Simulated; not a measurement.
Hf: the change of pressure and energy less free atoms with volume scale

Periodic Kohn-Sham DFT of a crystal at fixed atoms, scaled to volume_scale times the given cell; pressure positive in compression, energy less spherical unpolarised free atoms, largest_vzz the field gradient of largest size among the nuclei. The results are calculated, by an electronic-structure code.

The cell before it is scaled or strained (space group Im-3m, No. 229):
```
cell vectors (Å)
  -1.8050     1.8050     1.8050
   1.8050    -1.8050     1.8050
   1.8050     1.8050    -1.8050
atoms (fractions of the cell vectors)
Hf  0.00000  0.00000  0.00000
```

Settings of every row: method all-electron LAPW; functional PBE; relativity scalar; k mesh 14x14x14; filling fermi-dirac; smearing width 0.05 eV; basis error target 0.5 meV/atom; nucleus gaussian.

Atom start moment: 0 on all atoms.

Limits: no spin-orbit coupling on heavy atoms.

| row | volume scale | V (Å³/atom) | pressure (GPa) | energy less free atoms (eV/atom) |
| --- | --- | --- | --- | --- |
| 1 | 0.94 | 22.112 | 0.796 | -7.1523 |
| 2 | 0.9405 | 22.123 | 0.742 | -7.1523 |
| 3 | 0.96 | 22.582 | -1.262 | -7.1515 |
| 4 | 0.98 | 23.052 | -3.147 | -7.145 |
| 5 | 0.99 | 23.288 | -4.032 | -7.1397 |
| 6 | 1 | 23.523 | -4.881 | -7.1332 |
| 7 | 1.01 | 23.758 | ? | ? |
| 8 | 1.02 | 23.993 | -6.477 | -7.1165 |
| 9 | 1.04 | 24.464 | -7.944 | -7.0953 |
| 10 | 1.06 | 24.934 | -9.283 | -7.07 |

Question: what pressure and energy less free atoms should row 7 give?

Worked fit of pressure. Take u = (V_r/V)^(2/3) − 1 with V_r = 23.288 Å³ an atom, which is twice the finite (Eulerian) strain; such expansions in the strain, on which the Birch-Murnaghan equation of state is built, carry the rest volume and the bulk modulus. The shown rows have u = 0.03515, 0.03481, 0.02074, 0.00681, 0, -0.00667, -0.01969, -0.03231, -0.04451. Least squares give pressure = −4.0347 + 128.787 × u + 243.63 × u² GPa; a straight line predicts inner rows, each left out in turn, worse (root mean square 0.16 against 0.0028 GPa). The rows lie off it by 0.003, -0.002, -0.003, -0.001, 0.003, 0.002, -0.001, -0.003, 0.001. The pressure vanishes at u = 0.0297, or V = 22.29 Å³ an atom, and there the bulk modulus at fixed shape and fractions is B = −V dP/dV = (2/3)(1 + u) dP/du = 98.3 GPa. The withheld row has u = -0.01323, so the fit gives −4.0347 + 128.787 × (-0.01323) + 243.63 × (-0.01323)² = -5.696 GPa.

The calculation gave -5.696 GPa. The fit meets it to the printed digit.

Worked fit of energy less free atoms. Take u = (V_r/V)^(2/3) − 1 with V_r = 23.288 Å³ an atom, which is twice the finite (Eulerian) strain; such expansions in the strain, on which the Birch-Murnaghan equation of state is built, carry the rest volume and the bulk modulus. The shown rows have u = 0.03515, 0.03481, 0.02074, 0.00681, 0, -0.00667, -0.01969, -0.03231, -0.04451. Least squares give energy less free atoms = −7.13971 − 0.8782 × u + 15.101 × u² − 8.1 × u³ eV/atom; a parabola predicts inner rows, each left out in turn, worse (root mean square 0.00012 against 2.2e-05 eV/atom). All shown rows lie on it to the printed digit. Its lowest point lies at u = 0.0298, or V = 22.28 Å³ an atom, and the curvature there gives the bulk modulus at fixed shape and fractions, B = (4/9)(1 + u)² E″(u)/V = 97.4 GPa. The withheld row has u = -0.01323, so the fit gives −7.13971 − 0.8782 × (-0.01323) + 15.101 × (-0.01323)² − 8.1 × (-0.01323)³ = -7.1254 eV/atom.

The calculation gave -7.1254 eV/atom. The fit meets it to the printed digit.

Time and hardware: 10 timed runs behind this needed 6.4 to 9.8 s of wall time each (median 7.2 s), on one thread of Intel Xeon 6975P-C (Granite Rapids). Launch command: `dft run input.yaml --threads 1 --pin off --max-ram 3072MiB --backend cpu --events-out ev --progress --plain --runs-dir out`. The hosts were shared with other jobs. The program was a development build.
